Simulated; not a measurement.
# EuZn2As2: Ca on an Eu site

Computed with a plane-wave PAW code (scalar-relativistic, PAW set soft_2): PBE, collinear spin, 420 eV cutoff, k-mesh 3×3×3.

The relaxed host crystal (no gap at this level of theory):

```
CELL_PARAMETERS angstrom
4.25006 0.00000 0.00000
-2.12503 3.68066 0.00000
0.00000 0.00000 7.04658
ATOMIC_POSITIONS crystal
As 0.66667 0.33333 0.73618
As 0.33333 0.66667 0.26382
Eu 0.00000 0.00000 0.00000
Zn 0.66667 0.33333 0.36526
Zn 0.33333 0.66667 0.63474
```

Supercell of 20 atoms, rows of the matrix [[0,0,-1],[0,-2,0],[-2,0,0]] times the cell vectors; Ca on an Eu site at (0.000, 0.000, 0.000) in fractions of the cell above. Atoms are relaxed at the host's cell. 

Distances from the Ca atom (Å), by shell of the perfect crystal:

| shell | perfect crystal | relaxed, charge 0 |
| --- | --- | --- |
| 6 As | 3.08 | 3.06 |

| charge | moment of the cell (μB) | moment on Ca (μB) | gap of the cell on the mesh (eV) |
| --- | --- | --- | --- |
| 0 | 20.78 | 0.01 | 0.00 |


Caveats: 4f shell without a U, which puts 4f levels too near the Fermi level; open f or d shells may hold a state above the lowest; small supercell, so energies and levels can be off by tenths of an eV; the atoms kept the symmetry of the start, so a distorted state could lie lower.

Wall-clock times, where recorded: PBE single point (20 atoms), 30 s; PBE cell relaxation (5 atoms), 36 s; PBE relaxation (20 atoms), 47 s. They ran on 8 threads of Arm Neoverse V2. The times give a sense of scale, and aren't a controlled comparison. The machines were shared, and the program was a development build.
